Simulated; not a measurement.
TiO2 on a mismatched substrate

Level of theory: DFT r2SCAN+U, scalar-relativistic, plane waves, PAW. Run with 500 eV cutoff, 6×6×4 k-mesh, Gaussian smearing of 0.02 eV, no spin polarisation, U_eff Ti 4.0 eV on d shells.

The relaxed crystal:

```yaml
crystal:
  lattice:
    - [3.79657, 0.00000, 0.00000]
    - [0.00000, 3.79657, 0.00000]
    - [0.00000, 0.00000, 9.66223]
  atoms:
    - { symbol: Ti, position: [0.00000, 0.00000, 0.00000] }
    - { symbol: Ti, position: [0.00000, 0.50000, 0.25000] }
    - { symbol: Ti, position: [0.50000, 0.50000, 0.50000] }
    - { symbol: Ti, position: [0.50000, 0.00000, 0.75000] }
    - { symbol: O, position: [0.00000, 0.50000, 0.45612] }
    - { symbol: O, position: [0.00000, 0.00000, 0.20612] }
    - { symbol: O, position: [0.00000, 0.50000, 0.04388] }
    - { symbol: O, position: [0.50000, 0.50000, 0.29388] }
    - { symbol: O, position: [0.50000, 0.00000, 0.95612] }
    - { symbol: O, position: [0.50000, 0.50000, 0.70612] }
    - { symbol: O, position: [0.50000, 0.00000, 0.54388] }
    - { symbol: O, position: [0.00000, 0.00000, 0.79388] }
```

The a-b plane is strained alike in both directions, as on a substrate, while c and the atoms relax within the symmetry that the strain leaves. Stress is positive in compression; energies are free energies at the smearing used, per atom.

| strain (%) | c (Å) | σ in plane (GPa) | ΔE (meV/atom) |
| --- | --- | --- | --- |
| -4.5 | 10.3181 | 14.55 | 48.48 |
| -3.0 | 10.0790 | 9.79 | 21.59 |
| -1.5 | 9.8586 | 4.94 | 5.43 |
| +0.0 | 9.6622 | 0.01 | 0.00 |
| +1.5 | 9.4896 | -4.84 | 5.23 |
| +3.0 | 9.3410 | -9.45 | 20.74 |

Task: Get the biaxial modulus twice, from the stresses and from the energies of the innermost pair.

Result: From stress: M = −Δσ/Δε = (4.94 − (-4.84)) / 0.030 = 326 GPa. Two in-plane directions each store σε/2, so the energy density is Mε²: M = (mean ΔE)/(V ε²) = 5.33 meV / (11.606 Å³ × 0.015²) × 0.16022 GPa Å³/meV = 327 GPa. The two agree.

Task: How well does Mε², with M from the stresses, predict the outermost points?

Result: 47.8 meV predicted against 48.5 computed at -4.5 %; 21.3 meV predicted against 20.7 computed at +3.0 %. The departures hold terms beyond second order and the noise of the energies.

Task: How does c respond, and up to what thickness can a film with 1 % or 2 % misfit stay coherent on a thick substrate?

Result: c answers with ε_c = −1.27 ε. In an isotropic solid that ratio is 2ν/(1 − ν), so ν = r/(2 + r) = 0.39. A film of thickness h stores Mε²h per area, 32.6 mJ/m² per nm at 1 %. The Matthews–Blakeslee balance for pure edge misfit dislocations, h = b/(8πf(1 + ν)) × (ln(h/b) + 1), with b taken as the in-plane vector a = 3.80 Å, solved by iteration, gives 3.5 nm at f = 1 % and 1.1 nm at 2 %. This is an isotropic estimate in which the moduli cancel; the real Burgers vector, glide system, anisotropy and slow kinetics can shift it by a factor of a few, mostly upward.

Run times: 12 of the runs behind this (inputs of 12 atoms) needed 79 s to 4.1 min of wall time each (median 2.2 min), on one thread of Arm Neoverse V2 or Intel Xeon at 2.5 GHz (Skylake/Cascade Lake). For example: r2SCAN+U single point, 79 s; r2SCAN+U cell relaxation (5 runs), 2.3 to 4.1 min each. Launch command: `dft run input.yaml --threads 1 --pin off --max-ram 2560MiB --backend cpu --events-out ev --progress --plain --runs-dir out`. This isn't a like-for-like benchmark. The hosts were shared, and the program was a development build.
